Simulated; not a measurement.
# HgF2 under changes of volume

One of the cells (14.169 Å³/atom); the others are scaled copies at fixed shape and fractional positions:

```
Hg F
1.0
     0.00000    2.77000    2.77000
     2.77000    0.00000    2.77000
     2.77000    2.77000    0.00000
Hg F
1 2
Direct
  0.00000 0.00000 0.00000
  0.75000 0.75000 0.75000
  0.25000 0.25000 0.25000
```

* Program: an electronic-structure code
* Functional: r2SCAN
* Potentials or basis: built-in PAW
* Cutoff: 500 eV (not typed: the program's choice for these potentials)
* k mesh: 8 × 8 × 8
* Occupations: fermi-dirac, width 0.05 eV
* Spin: no spin polarisation

| volume (Å³/atom) | energy over the lowest point (meV/atom) | pressure (GPa) |
| --- | --- | --- |
| 13.319 | ? | ? |
| 13.603 | 9.72 | 5.3 |
| 13.886 | 2.71 | 2.7 |
| 14.169 | 0.00 | 0.4 |
| 14.453 | 1.06 | -1.6 |
| 14.736 | 5.54 | -3.4 |
| 15.019 | 13.02 | -5.0 |

**Question.** What does the run at 13.319 Å³/atom give?

**Answer.** Energy over the lowest point 21.56 meV/atom; pressure 8.2 GPa.

Worked out: A Birch-Murnaghan fit of order 3 (a polynomial in V^(-2/3)) to the other rows has its minimum at 14.23 Å³/atom with B0 = V·E''(V) = 106 GPa and B' = 4.8. It gives 21.57 meV/atom at 13.319 Å³/atom, against the run's 21.56, and -dE/dV = 8.2 GPa, against 8.2.

Energies are extrapolated to zero smearing.

Caveats: the PAW data sets come from PBE, with cores solved anew for the run's functional, which leaves a small shift of forces and pressure.

Time and hardware: 7 timed runs behind this (r2SCAN single point; inputs of 3 atoms) needed 1.5 to 1.7 s of wall time each (median 1.6 s), on 2 threads of Intel Xeon Platinum 8488C (Sapphire Rapids). Launch command: `dft run input.yaml --threads 2 --pin off --max-ram 5632MiB --backend cpu --events-out ev --progress --plain --runs-dir out`. The hosts were shared with other jobs. The program was a development build.
